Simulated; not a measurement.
# NbC: trial inputs

The task: vary one input for NbC at random, run each variation, and where one fails, undo its changes one group at a time.

Computed with an electronic-structure code (DFT PBE, scalar-relativistic, plane waves, PAW for the reference; the trials change it, as their inputs show, unless a step's input says otherwise).

13 further runs of the same task are left out: 2 for a known fault of the program, 3 that didn't finish, 8 set aside as unsound or not needed.

## 1. The system as given

Symmetry: Fm-3m, No. 225, cubic system. The conventional cell has a = 4.508 Å, b = 4.508 Å, c = 4.508 Å, α = 90.00°, β = 90.00°, γ = 90.00°. Nb (site symmetry m-3m) is surrounded by 6 C at 2.25 Å. C (site symmetry m-3m) is surrounded by 6 Nb at 2.25 Å.

As a file:

```cif
data_structure
_symmetry_space_group_name_H-M 'P 1'
_symmetry_Int_Tables_number 1
_cell_length_a 3.1877
_cell_length_b 3.1877
_cell_length_c 3.1877
_cell_angle_alpha 60.000
_cell_angle_beta 60.000
_cell_angle_gamma 60.000
_cell_volume 22.90
loop_
_atom_site_label
_atom_site_type_symbol
_atom_site_fract_x
_atom_site_fract_y
_atom_site_fract_z
_atom_site_occupancy
Nb1 Nb 0.00000 0.00000 0.00000 1
C1 C 0.50000 0.50000 0.50000 1
```

The structure comes from the Materials Project (structure only); it is used as listed.

## 2. The reference input

File input.yaml:

```yaml
crystal:
  lattice:
    - [0.0, 2.2540454612, 2.2540454612]
    - [2.2540454612, 0.0, 2.2540454612]
    - [2.2540454612, 2.2540454612, 0.0]
  atoms:
    - { symbol: Nb, position: [0.0, 0.0, 0.0] }
    - { symbol: C, position: [0.5, 0.5, 0.5] }
basis:
  ecutwfc: 420
kpoints:
  mp_grid: { grid: [10, 10, 10] }
hamiltonian:
  xc: pbe
scf:
  occupations: { method: gaussian, width: 0.1 }
output:
  forces: true
  stress: true
  eigenvalues: true
```

Its results, from an earlier run: -2402.1607 eV/atom at zero smearing, pressure -4.59 GPa, largest force 0.000 eV/Å, no gap on the mesh, in 6 SCF cycles and 2.2 s.

These settings were drawn at random to show what each does; none of the numbers is a converged property of the crystal. Energies are extrapolated to zero smearing. Many trials also carry a cap on SCF cycles, which stays when other changes are undone.

## 3. Trial 1

Edit input.yaml of step 2 so:

```diff
@@ -8,2 +8,3 @@
     - { symbol: C, position: [0.5, 0.5, 0.5] }
+total_charge: 0.5
 basis:
```

On the command line:

```console
dft run input.yaml --threads 1 --pin off --max-ram 1331MiB --backend cpu --events-out ev --progress --plain --runs-dir out
```

Standard output, shortened:

```text
[...]
SCF converged after 6 iterations
Free energy (F): -4813.289013 eV
[...]
E sigma→0 (E₀):  -4813.286573 eV
Entropy (-TS):   -0.004880 eV (-2.440 meV/atom)
Fermi energy:    17.584334 eV
[...]
--- Forces (eV/Å), atoms counted from 1 ---
  atom   1  Nb    -0.00000000    -0.00000000    -0.00000000
  atom   2  C      0.00000000    -0.00000000     0.00000000
[...]
--- Stress (GPa, compression-positive) ---
       14.944801      -0.000000       0.000000
        0.000000      14.944801      -0.000000
       -0.000000      -0.000000      14.944801
  P = ⅓ Tr σ = 14.9448 GPa (149.448 kbar)
--- Band table (eV; the first three rows and the last of 47) ---
  k-point 0: bands = ["-37.7399", "-13.4571", "-13.4571", "-13.4571", "5.1159", "17.0615", "17.0615", "17.0615", "18.1332", "18.1332", "18.1332", "18.5739", "18.5739"]
[...]
```

Run time: 2.9 s. Hardware: 1 thread of an x86-64 CPU, shared host; peak memory 0.3 GiB.

The run converges in 6 SCF iterations on 47 irreducible k-points: pressure 14.94 GPa (with the neutralising background of the charged cell), no gap on the mesh.

## 4. Trial 2

File input.yaml:

```yaml
crystal:
  lattice:
    - [0.0, 2.2540454612, 2.2540454612]
    - [2.2540454612, 0.0, 2.2540454612]
    - [2.2540454612, 2.2540454612, 0.0]
  atoms:
    - { symbol: Nb, position: [0.0, 0.0, 0.0] }
    - { symbol: C, position: [0.5, 0.5, 0.5] }
basis:
  ecutwfc: "0.4 keV"
kpoints:
  mp_grid: { grid: [8, 8, 8] }
hamiltonian:
  xc: pbe
scf:
  occupations: { method: tetrahedron_uncorrected }
  n_extra_bands: 5
  max_iter: 51
output:
  forces: false
  stress: false
  eigenvalues: true
accuracy: medium
```

On the command line:

```console
dft run input.yaml --threads 1 --pin off --max-ram 1331MiB --backend cpu --events-out ev --progress --plain --runs-dir out
```

Standard output:

```text
Error: YAML parse error: error: line 10 column 12: unknown unit factor `keV`
  --> <input>:10:12
   |
 8 |     - { symbol: C, position: [0.5, 0.5, 0.5] }
 9 | basis:
10 |   ecutwfc: "0.4 keV"
   |            ^ unknown unit factor `keV`
11 | kpoints:
12 |   mp_grid: { grid: [8, 8, 8] }
   |
```

Wall time 0.03 s (1 thread, shared host); peak memory 0.05 GiB.

The program refuses the input.

## 5. Trial 2, with the wavefunction cutoff set back

Edit input.yaml of step 4 so:

```diff
@@ -9,3 +9,3 @@
 basis:
-  ecutwfc: "0.4 keV"
+  ecutwfc: 420
 kpoints:
```

On the command line:

```console
dft run input.yaml --threads 1 --pin off --max-ram 1331MiB --backend cpu --events-out ev --progress --plain --runs-dir out
```

Standard output, shortened:

```text
Warning: RAYON_NUM_THREADS=1 ignored (pool sized by the plan → 1); use --threads N
scf.n_extra_bands = 5 over 9 filled bands (N_el = 17.0): the run solves 14 bands
[...]
Pseudopotentials: kind: paw
Pseudopotential: Nb, paw, valence charge 13, recommended cutoff 420 eV (normal), Nb.paw
Pseudopotential: C, paw, valence charge 4, recommended cutoff 420 eV (normal), C.paw
Functional definition: PBE
[...]
Crystal: 2 atoms, lattice volume = 22.904 Å³
Basis set: ecut = 420 eV, 459 PW (Γ)
Bands: 14, of which v1, the nominal top of the filled ones, is band 9 counted from 1 (8 counted from 0)
Symmetry: 48 space group operations
Space group: Fm-3m (ITA 225), of the structure as read, at distance tolerance 2.8e-5 Å
k-points: 29 of 512
[...]
SCF iter   1: F=—  HF=-4804.210936 eV  |F-HF|=—  |Δ(HF+E_count)|=         —  Δρ=3.44e-3  dr2=2.89e-3  ethr=1.77e-3  ⟨swp⟩=5.9  Hψ=2215  notcnv=0
[...]
SCF iter   6: F=-4804.210271 eV  HF=-4804.210271 eV  |F-HF|=9.09e-12  |Δ(HF+E_count)|=  3.83e-10  Δρ=1.11e-6  dr2=1.04e-10  ethr=9.03e-11  ⟨swp⟩=1.9  Hψ=1517  notcnv=0
[...]
SCF converged after 6 iterations
Free energy (F): -4804.210271 eV
[...]
E sigma→0 (E₀):  -4804.210271 eV
Entropy (-TS):   -0.001021 eV (-0.510 meV/atom)
Fermi energy:    18.331195 eV
[...]
--- Band table (eV; the first three rows and the last of 29) ---
  k-point 0: bands = ["-37.4888", "-13.2302", "-13.2302", "-13.2302", "4.9554", "17.0077", "17.0077", "17.0077", "18.0432", "18.0432", "18.0432", "18.6080", "18.6080", "25.5804"]
[...]
```

Run time: 1.8 s. Hardware: 1 thread of an x86-64 CPU, shared host; peak memory 0.27 GiB.

The run converges in 6 SCF iterations on 29 irreducible k-points: energy 55.6 meV per atom above the reference, no gap on the mesh.

## 6. Trial 3

File input.yaml:

```yaml
crystal:
  lattice:
    - [0.0, 2.2540454612, 2.2540454612]
    - [2.2540454612, 0.0, 2.2540454612]
    - [2.2540454612, 2.2540454612, 0.0]
  atoms:
    - { symbol: Nb, position: [0.648, 0.623, 0.511] }
    - { symbol: C, position: [1.148, 1.123, 1.011] }
basis:
  ecutwfc: 420
kpoints:
  mp_grid: { grid: [4, 4, 4] }
hamiltonian:
  xc: rpbe
scf:
  occupations: { method: gaussian, width: 0.1 }
output:
  forces: true
  stress: true
  eigenvalues: true
```

On the command line:

```console
dft run input.yaml --threads 1 --pin off --max-ram 1331MiB --backend cpu --events-out ev --progress --plain --runs-dir out
```

Standard output, shortened:

```text
Warning: RAYON_NUM_THREADS=1 ignored (pool sized by the plan → 1); use --threads N
[...]
Pseudopotentials: kind: paw
Pseudopotential: Nb, paw, valence charge 13, recommended cutoff 420 eV (normal), Nb.paw
Pseudopotential: C, paw, valence charge 4, recommended cutoff 420 eV (normal), C.paw
Functional definition: RPBE
[...]
Crystal: 2 atoms, lattice volume = 22.904 Å³
Basis set: ecut = 420 eV, 459 PW (Γ), exchange–correlation on 48×48×48 points (8 copies of the dense FFT grid, shifted against one another)
Bands: 13, of which v1, the nominal top of the filled ones, is band 9 counted from 1 (8 counted from 0)
Symmetry: 48 space group operations
Space group: Fm-3m (ITA 225), of the structure as read, at distance tolerance 2.8e-5 Å
k-points: 8 of 64
[...]
SCF iter   1: F=—  HF=-4812.291880 eV  |F-HF|=—  |Δ(HF+E_count)|=         —  Δρ=9.79e-3  dr2=3.24e-2  ethr=1.77e-3  ⟨swp⟩=5.0  Hψ=538  notcnv=0
[...]
SCF iter   6: F=-4812.285860 eV  HF=-4812.285860 eV  |F-HF|=6.09e-11  |Δ(HF+E_count)|=   4.08e-8  Δρ=1.16e-6  dr2=1.97e-10  ethr=8.41e-11  ⟨swp⟩=3.2  Hψ=358  notcnv=0
[...]
SCF converged after 6 iterations
Free energy (F): -4812.285860 eV
[...]
E sigma→0 (E₀):  -4812.281191 eV
Entropy (-TS):   -0.009338 eV (-4.669 meV/atom)
Fermi energy:    18.148092 eV
[...]
--- Forces (eV/Å), atoms counted from 1 ---
  atom   1  Nb    -0.00000000    -0.00000000    -0.00000000
  atom   2  C      0.00000000     0.00000000    -0.00000000
[...]
--- Stress (GPa, compression-positive) ---
        0.685528       0.000000       0.000000
       -0.000000       0.685528      -0.000000
        0.000000       0.000000       0.685528
  P = ⅓ Tr σ = 0.6855 GPa (6.855 kbar)
--- Band table (eV; the first three rows and the last of 8) ---
  k-point 0: bands = ["-37.5301", "-13.2620", "-13.2620", "-13.2620", "5.0328", "17.0563", "17.0563", "17.0563", "18.1976", "18.1976", "18.1976", "18.6362", "18.6362"]
[...]
```

Wall time 1.6 s (1 thread of an x86-64 CPU, shared host); peak memory 0.28 GiB.

The run converges in 6 SCF iterations on 8 irreducible k-points: pressure 0.69 GPa, no gap on the mesh.

## 7. Trial 4

Edit input.yaml of step 2 so:

```diff
@@ -8,4 +8,3 @@
     - { symbol: C, position: [0.5, 0.5, 0.5] }
-basis:
-  ecutwfc: 420
+basis: {}
 kpoints:
@@ -14,4 +13,7 @@
   xc: pbe
+  dispersion: d4
+  pseudopotentials: { kind: nc }
 scf:
   occupations: { method: gaussian, width: 0.1 }
+  convergence: { dr2_threshold: "1e-3 eV" }
 output:
```

On the command line:

```console
dft run input.yaml --threads 1 --pin off --max-ram 1331MiB --backend cpu --events-out ev --progress --plain --runs-dir out
```

Standard output, shortened:

```text
Warning: scf.convergence.dr2_threshold = 1e-3 eV is looser than this run's default, which is 1e-7 eV or tighter. The error in the forces grows as the threshold's square root, so leave the key out unless less accurate forces are enough
Warning: output.stress: scf.convergence.dr2_threshold = 1e-3 eV is looser than the 2e-10 eV advised for a printed stress (1e-10 eV for each atom of the cell: 2). What an SCF threshold leaves in a stress goes as its square root, and in the free energy as the threshold itself, and one [...]
Warning: RAYON_NUM_THREADS=1 ignored (pool sized by the plan → 1); use --threads N
[...]
Pseudopotentials: kind: nc
Pseudopotential: Nb, nc, valence charge 13, recommended cutoff 1115.666836 eV (normal), Nb.nc.paw
Pseudopotential: C, nc, valence charge 4, recommended cutoff 1115.666836 eV (normal), C.nc.paw
Functional definition: PBE
[...]
Crystal: 2 atoms, lattice volume = 22.904 Å³
Basis set: ecut = 1115.666836 eV, 1917 PW (Γ), exchange–correlation on 72×72×72 points (8 copies of the dense FFT grid, shifted against one another)
Bands: 13, of which v1, the nominal top of the filled ones, is band 9 counted from 1 (8 counted from 0)
Symmetry: 48 space group operations
Space group: Fm-3m (ITA 225), of the structure as read, at distance tolerance 2.8e-5 Å
k-points: 47 of 1000
[...]
SCF iter   1: F=—  HF=-1974.227620 eV  |F-HF|=—  |Δ(HF+E_count)|=         —  Δρ=1.65e-1  dr2=9.13e0  ethr=3.10e-3  ⟨swp⟩=6.0  Hψ=3911  notcnv=0
[...]
SCF iter   5: F=-1971.976148 eV  HF=-1971.976152 eV  |F-HF|=4.11e-6  |Δ(HF+E_count)|=   3.21e-5  Δρ=3.27e-4  dr2=1.06e-5  ethr=5.88e-6  ⟨swp⟩=8.5  Hψ=4065  notcnv=0
[...]
SCF converged after 5 iterations
Free energy (F): -1971.976148 eV
[...]
E sigma→0 (E₀):  -1971.975345 eV
Entropy (-TS):   -0.001605 eV (-0.802 meV/atom)
Fermi energy:    18.345693 eV
[...]
--- Forces (eV/Å), atoms counted from 1 ---
  atom   1  Nb    -0.00000000    -0.00000000     0.00000000
  atom   2  C      0.00000000    -0.00000000     0.00000000
[...]
--- Stress (GPa, compression-positive) ---
       -9.427741      -0.000000       0.000000
        0.000000      -9.427741      -0.000000
        0.000000       0.000000      -9.427741
  P = ⅓ Tr σ = -9.4277 GPa (-94.277 kbar)
--- Band table (eV; the first three rows and the last of 47) ---
  k-point 0: bands = ["-37.3371", "-13.0793", "-13.0793", "-13.0793", "5.1380", "17.1639", "17.1639", "17.1639", "18.2320", "18.2320", "18.2320", "18.7612", "18.7612"]
[...]
```

Run time: 7 s. Hardware: 1 thread of an x86-64 CPU, shared host; peak memory 0.31 GiB.

The run converges in 5 SCF iterations on 47 irreducible k-points: pressure -9.43 GPa, no gap on the mesh. It warns that the SCF threshold is loose for the forces; that the typed SCF threshold is loose for the stress.

## 8. Trial 5

File input.yaml:

```yaml
crystal:
  lattice:
    - [0.0, 2.2540454612, 2.2540454612]
    - [2.2540454612, 0.0, 2.2540454612]
    - [2.2540454612, 2.2540454612, 0.0]
  atoms:
    - { symbol: Nb, position: [0.0, 0.0, 0.0] }
    - { symbol: C, position: [0.5443646775, 0.5443646775, 0.4556353225] }
total_charge: 0.1
basis:
  ecutwfc: 220
kpoints:
  mp_grid: { kspacing: 1.4 }
hamiltonian:
  xc: pbe
scf:
  occupations: { method: gaussian, width: 0.1 }
  mixing: { algorithm: diis }
  initial_density: { chi_scale: 0, normalization: atom }
  max_iter: 57
output:
  forces: true
  stress: true
  eigenvalues: true
```

On the command line:

```console
dft run input.yaml --threads 1 --pin off --max-ram 1331MiB --backend cpu --events-out ev --progress --plain --runs-dir out
```

Standard output:

```text
Error: YAML parse error: error: line 18 column 24: unknown variant `diis`, expected one of auto, anderson, broyden, msr1
  --> <input>:18:24
   |
16 | scf:
17 |   occupations: { method: gaussian, width: 0.1 }
18 |   mixing: { algorithm: diis }
   |                        ^ unknown variant `diis`, expected one of auto, anderson, broyden, msr1
19 |   initial_density: { chi_scale: 0, normalization: atom }
20 |   max_iter: 57
   |
```

Run time: 0.02 s. Hardware: 1 thread, shared host; peak memory 0.05 GiB.

The program refuses the input.

## 9. Trial 5, with the mixing set back

Edit input.yaml of step 8 so:

```diff
@@ -17,4 +17,2 @@
   occupations: { method: gaussian, width: 0.1 }
-  mixing: { algorithm: diis }
-  initial_density: { chi_scale: 0, normalization: atom }
   max_iter: 57
```

On the command line:

```console
dft run input.yaml --threads 1 --pin off --max-ram 1331MiB --backend cpu --events-out ev --progress --plain --runs-dir out
```

Standard output, shortened:

```text
Warning: basis.ecutwfc = 220 eV is below the records' recommended 420 eV, and the density's cutoff is lower with it unless basis.ecutrho_ratio is high enough to keep the records' density cutoff: compare with a run at a higher cutoff
Warning: RAYON_NUM_THREADS=1 ignored (pool sized by the plan → 1); use --threads N
[...]
Pseudopotentials: kind: paw
Pseudopotential: Nb, paw, valence charge 13, recommended cutoff 420 eV (normal), Nb.paw
Pseudopotential: C, paw, valence charge 4, recommended cutoff 420 eV (normal), C.paw
Functional definition: PBE
[...]
Crystal: 2 atoms, lattice volume = 22.904 Å³
Basis set: ecut = 220 eV, 169 PW (Γ), exchange–correlation on 32×32×32 points (8 copies of the dense FFT grid, shifted against one another)
Bands: 13, of which v1, the nominal top of the filled ones, is band 8 counted from 1 (7 counted from 0)
Symmetry: 8 space group operations
Space group: I4mm (ITA 107), of the structure as read, at distance tolerance 2.8e-5 Å
k-points: 4 of 8
[...]
SCF iter   1: F=—  HF=-4802.979945 eV  |F-HF|=—  |Δ(HF+E_count)|=         —  Δρ=3.82e-2  dr2=1.97e-1  ethr=1.77e-3  ⟨swp⟩=5.0  Hψ=245  notcnv=0
[...]
SCF iter   6: F=-4802.946955 eV  HF=-4802.946955 eV  |F-HF|=1.20e-9  |Δ(HF+E_count)|=   1.44e-7  Δρ=6.15e-6  dr2=4.76e-9  ethr=5.92e-10  ⟨swp⟩=5.8  Hψ=223  notcnv=0
[...]
SCF converged after 6 iterations
Free energy (F): -4802.946955 eV
[...]
E sigma→0 (E₀):  -4802.942006 eV
Entropy (-TS):   -0.009898 eV (-4.949 meV/atom)
Fermi energy:    17.985797 eV
[...]
--- Forces (eV/Å), atoms counted from 1 ---
  atom   1  Nb     0.00000000     0.00000000    -0.76014383
  atom   2  C     -0.00000000    -0.00000000     0.76009347
[...]
--- Stress (GPa, compression-positive) ---
        0.584801       0.000000       0.000000
        0.000000       0.584801       0.000000
        0.000000      -0.000000      27.368883
  P = ⅓ Tr σ = 9.5128 GPa (95.128 kbar)
--- Band table (eV) ---
  k-point 0: bands = ["-38.1404", "-13.7247", "-13.7247", "-13.7033", "5.1307", "16.2896", "16.2896", "16.9039", "16.9324", "18.4814", "19.3402", "19.3402", "20.5078"]
[...]
```

It took 1.2 s on 1 thread of an x86-64 CPU, shared host; peak memory 0.27 GiB.

The run converges in 6 SCF iterations on 4 irreducible k-points: pressure 9.51 GPa (with the neutralising background of the charged cell), largest force 0.760 eV/Å, no gap on the mesh. It warns that the cutoff lies under the recommended one.

## 10. Results

| trial | keys drawn | first outcome | set back | last run, energy against the reference (per atom) | its CPU time |
| --- | --- | --- | --- | --- | --- |
| 1 | the charge | converged | none | n/a | 2.8 s |
| 2 | the band count, the wavefunction cutoff, the k-points, the occupations, the outputs asked, the grid and accuracy keys | refused | the wavefunction cutoff | 55.6 meV | 1.8 s |
| 3 | the structure, the k-points, the functional | converged | none | n/a | 1.5 s |
| 4 | the dispersion correction, the SCF limits, the potentials | converged | none | n/a | 7 s |
| 5 | the structure, the charge, the wavefunction cutoff, the k-points, the mixing | refused | the mixing | n/a | 1.2 s |

Of the 5 drawn inputs in this table 3 converged at once. Energies (at zero smearing) are compared only where functional, U, dispersion, potentials, charge, fields and number of atoms are the reference's. These settings were drawn at random to show what each does; none of the numbers is a converged property of the crystal.
